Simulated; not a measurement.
## From the elastic tensor of BAs at 8 GPa (stress–strain coefficients) to moduli and sound speeds

These are results of an electronic-structure code, DFT PBEsol, scalar-relativistic, plane waves, PAW, not measurements. Plane waves to 420 eV; Γ-centred k mesh 12×12×6; fixed occupations. No spin polarisation.

The structure is hexagonal, space group P6_3mc (No. 186). The conventional cell has a = 3.297 Å, b = 3.297 Å, c = 5.462 Å, α = 90.00°, β = 90.00°, γ = 120.00°. Around B (site symmetry 3m) lie 4 As at 2.02 to 2.04 Å. Around As (site symmetry 3m) lie 4 B at 2.02 to 2.04 Å.

Other phases may be more stable at this pressure. The bands were filled as in an insulator; under compression the gap may have closed between mesh points.

Relaxed-ion constants (GPa, on the Cartesian axes of the calculation):
```
381.1  83.5  47.0   0.0   0.0   0.0
 83.5 381.1  47.0   0.0   0.0   0.0
 47.0  47.0 435.6   0.0   0.0   0.0
  0.0   0.0   0.0 113.6   0.0   0.0
  0.0   0.0   0.0   0.0 113.6   0.0
  0.0   0.0   0.0   0.0   0.0 148.8
```

Density 5.538 g/cm³; 4 atoms in 51.41 Å³.

The values that follow are for a polycrystal of randomly turned grains, by Hill's mean where one number stands.

With S = C⁻¹: B_V = (C11+C22+C33+2(C12+C13+C23))/9, G_V = (C11+C22+C33−C12−C13−C23+3(C44+C55+C66))/15, 1/B_R = S11+S22+S33+2(S12+S13+S23), 15/G_R = 4(S11+S22+S33−S12−S13−S23)+3(S44+S55+S66); Hill is their mean. Then v_l = √((B+4G/3)/ρ), v_t = √(G/ρ), v_m = [(2/v_t³+1/v_l³)/3]^(−1/3) and Θ = (ħ/k_B)·v_m·(6π²n/V)^(1/3) for n atoms in the volume V; E = 9BG/(3B+G), ν = (3B−2G)/(2(3B+G)) and A^U = 5G_V/G_R + B_V/B_R − 6.

```json
{"Bulk modulus, Voigt / Reuss / Hill": "172.5 / 172.5 / 172.5 GPa", "Shear modulus, Voigt / Reuss / Hill": "143.2 / 137.8 / 140.5 GPa", "Young's modulus": "332 GPa", "Poisson ratio": "0.180", "Pugh ratio B/G": "1.23", "Universal anisotropy index": "0.20", "Longitudinal and transverse sound speeds": "8061 and 5037 m/s", "Debye temperature from the mean sound speed": "705 K"}
```

This wurtzite form isn't the usual stable structure of the compound at low pressure.

Cost: 1 run of about 7.3 core-minutes, on Arm Neoverse V2 (shared hosts).